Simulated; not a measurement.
# Property card for InF₃

All numbers below come from DFT r2SCAN, scalar-relativistic, plane waves, PAW.

Settings: cutoff 500 eV, Γ-centred mesh 6×6×6 on the computed 8-atom cell, Gaussian smearing of 0.02 eV; no spin polarisation.

The structure is relaxed at this level of theory with its symmetry kept. Whether it is the stable form of this composition wasn't checked.

```
In F
1.0
     2.64318    1.52604    4.87180
    -2.64318    1.52604    4.87180
     0.00000   -3.05208    4.87180
In F
2 6
Cartesian
  0.0000 0.0000 0.0000
  0.0000 0.0000 7.3077
  0.7093 1.5260 8.5256
  -1.6763 -0.1487 8.5256
  0.9669 -1.3773 8.5256
  -0.7093 -1.5260 6.0897
  1.6763 0.1487 6.0897
  -0.9669 1.3773 6.0897
```

| Property | Result |
| --- | --- |
| Space group | R-3c (No. 167) |
| Volume per atom | 14.74 Å³ |
| Formation energy from the elements' standard states (uncorrected) | -2.805 eV/atom |
| Generalised Kohn–Sham band gap | 5.13 eV, indirect from F to Γ |
| Löwdin character of the top 1 eV of the valence band | F 2p 97 % |
| Löwdin character of the lowest 1 eV of the conduction band | In 5s 65 %, F 2s 13 %, F 2p 12 %, In 5p 10 % |
| Electron masses at the edge by Cartesian direction of the standard setting (m_e; degenerate bands sorted by energy; no spin-orbit coupling) | x: 0.52; y: 0.52; z: 0.46 |
| Hole masses at the edge by Cartesian direction of the standard setting (m_e; degenerate bands sorted by energy; no spin-orbit coupling) | x: 3.1; y: 3.1; z: 2.3 |
| Electronic dielectric constant xx, yy, zz of the standard setting (independent particles) | 2.3, 2.3, 2.3 |
| Bader charges (e) | In (2 in the cell) 2.25, F (6 in the cell) -0.75 |

Cost: 12 runs of about 13 core-minutes in all, on Intel Xeon Platinum 8559C (Emerald Rapids) (shared hosts).